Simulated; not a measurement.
Here is a calculation.

input.yaml

```yaml
crystal:
  lattice:
    - [4.15, 0.0, 0.0]
    - [-2.075, 3.5940054257, 0.0]
    - [0.0, 0.0, 6.737]
  atoms:
    - { symbol: Cd, position: [0.665696, 0.334679, 0.499349], spin: 0.5 }
    - { symbol: Cd, position: [0.337956, 0.672726, -0.003254], spin: 0.5 }
    - { symbol: S, position: [0.668761, 0.337681, 0.871236] }
    - { symbol: S, position: [0.33726, 0.668565, 0.37607] }
kpoints:
  mp_grid: { grid: [5, 5, 3] }
scf:
  occupations: { method: methfessel_paxton, width: 0.05 }
  n_extra_bands: 32
hamiltonian:
  xc: r2scan
  pseudopotentials:
    kind: all_electron
    lapw: { basis_error: 0.001 }
    relativity: none
magnetization:
  spin_polarized: true
output:
  forces: true
  stress: true
relax:
  f_tol: 0.02
  max_steps: 60
```

Potentials or basis: all-electron LAPW, non-relativistic.

Launch:

```console
$ dft run input.yaml --threads 2 --pin off --max-ram 5120MiB --backend cpu --events-out ev --progress --plain --runs-dir out
```

(1) What does it give for the absolute moment?

(2) Predict the energy gained by relaxing.

(3) Estimate the band gap on the k mesh.

Results:

(1) 0.00 μB per cell.

(2) 1.7 meV/atom.

(3) 2.18 eV.

Caveat: relativity is left out, which matters for the heavier elements; an odd mesh through Γ misses points on the zone boundary, where band edges often lie; the starting moments weren't kept.

Cost: a run of the r2SCAN relaxation behind this (4 atoms in its input) took 4.3 min of wall time on 2 threads of Arm Neoverse V2, with a peak memory of 0.93 GiB. The host was shared, and the program was a development build.
